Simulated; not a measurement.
**GaAs: Bi on a Ga site**

All numbers are calculated (PBEsol, no spin polarisation, no spin-orbit coupling; PAW set soft_2, 420 eV, k-mesh 2×2×2 shifted by half a step), not measured.

The relaxed host crystal (Kohn–Sham gap 0.43 eV):

```yaml
crystal:
  lattice:
    - [0.00000, 2.82893, 2.82893]
    - [2.82893, 0.00000, 2.82893]
    - [2.82893, 2.82893, 0.00000]
  atoms:
    - { symbol: Ga, position: [0.00000, 0.00000, 0.00000] }
    - { symbol: As, position: [0.25000, 0.25000, 0.25000] }
```

Supercell of 32 atoms, rows of the matrix [[-1,3,-1],[-1,-1,-1],[-1,-1,3]] times the cell vectors; Bi on a Ga site at (0.000, 0.000, 0.000) in fractions of the cell above. Atoms are relaxed at the host's cell.

Task: How does the lattice relax around the defect, and where do the electrons go?

Result: Distances from the Bi atom (Å), by shell of the perfect crystal:

```
shell  perfect crystal  relaxed, charge 0
 4 As             2.45               2.78
```

```tsv
charge	gap of the cell on the mesh (eV)	carriers
0	0.72	in a band of the host or near its edge
```

On this mesh the host's own supercell has a gap of 2.03 eV.

At charge 0 a carrier lies in a band of the host or at its edge (levels aligned by the semicore states), so it isn't shown to be bound to the defect (semilocal functionals spread carriers too far and can miss a bound one), and no level is taken from that state.

No formation energy is given, since the neutral cell holds a carrier in a band.

Caveats: semilocal functionals make gaps too small, which shifts levels too; small supercell, so energies and levels can be off by tenths of an eV; the atoms kept the symmetry of the start, so a distorted state could lie lower.

Bismuth pushes its four arsenic neighbours outward, from 2.45 to 2.78 Å. The main reason is size: Bi is much larger than the Ga it replaces, and the surrounding lattice resists the expansion. Bi also brings two more valence electrons than Ga, making it nominally a double donor. If these electrons occupy a state with Bi 6s–As antibonding character, as is usual for a group-15 atom on this site, they weaken the bonds and add to the expansion.

The drop in the mesh gap from 2.03 eV in the host to 0.72 eV suggests such a defect-derived state, rather than electrons simply filling host conduction states. Its apparent overlap with a band contrasts with the deep donor behaviour known for the related As antisite. The likely cause is the host gap of only 0.43 eV, which can leave the conduction edge below a state that would otherwise lie in the gap. The result is therefore no evidence that Bi on Ga is a shallow donor. Relaxing the positive charge states would help separate the size effect from that of antibonding occupation.

Timing: 4 of the runs behind this (inputs of 2 to 32 atoms) took 1.9 to 67 s of wall time each, on 8 threads of Arm Neoverse V1. For example: PBEsol cell relaxation (2 atoms), 3.5 s; PBEsol single point (32 atoms), 16 s; PBEsol relaxation (32 atoms), 67 s. Launch command: `dft run input.yaml --threads 8 --pin off --max-ram 16384MiB --backend cpu --events-out ev --progress --plain --runs-dir out`. The times give a sense of scale, and aren't a controlled comparison. The machines were shared, so the times are rough. The program was a development build.
